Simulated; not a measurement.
# InTe: the cost of one run

Program: an electronic-structure code. Level of theory: DFT r2SCAN, scalar-relativistic, plane waves, PAW. These are calculated values, not measurements.

1 further run of the same task is left out (set aside as unsound or not needed).

## 1. The starting structure

It takes space group Fm-3m (No. 225, cubic). Conventional cell: a = 5.770 Å, b = 5.770 Å, c = 5.770 Å, α = 90.00°, β = 90.00°, γ = 90.00°. In (site symmetry m-3m) has 6 Te at 2.88 Å as nearest neighbours. Around Te (site symmetry m-3m) lie 6 In at 2.88 Å.

Coordinates:

```cif
data_structure
_symmetry_space_group_name_H-M 'P 1'
_symmetry_Int_Tables_number 1
_cell_length_a 4.0800
_cell_length_b 4.0800
_cell_length_c 4.0800
_cell_angle_alpha 60.000
_cell_angle_beta 60.000
_cell_angle_gamma 60.000
_cell_volume 48.03
loop_
_atom_site_label
_atom_site_type_symbol
_atom_site_fract_x
_atom_site_fract_y
_atom_site_fract_z
_atom_site_occupancy
In1 In 0.00000 0.00000 0.00000 1
Te1 Te 0.50000 0.50000 0.50000 1
```

The structure comes from the Crystallography Open Database.

## 2. Quick check of gap, pressure and forces

Input file input.yaml:

```yaml
crystal:
  lattice:
    - [0.0, 2.885, 2.885]
    - [2.885, 0.0, 2.885]
    - [2.885, 2.885, 0.0]
  atoms:
    - { symbol: In, position: [0.0, 0.0, 0.0] }
    - { symbol: Te, position: [0.5, 0.5, 0.5] }
basis:
  ecutwfc: 500
kpoints:
  mp_grid: { grid: [6, 6, 6] }
hamiltonian:
  xc: r2scan
scf:
  occupations: { method: gaussian, width: 0.1 }
output:
  forces: true
  stress: true
  eigenvalues: true
```

Started as:

```sh
$ dft run input.yaml --threads 1 --pin off --max-ram 1228MiB --backend cpu --events-out ev --progress --plain --runs-dir out
```

**Question.** How long does this run take on 1 thread of an x86-64 CPU, shared host, and how much memory does it need?

About 2.6 s, with a peak of 0.53 GiB.
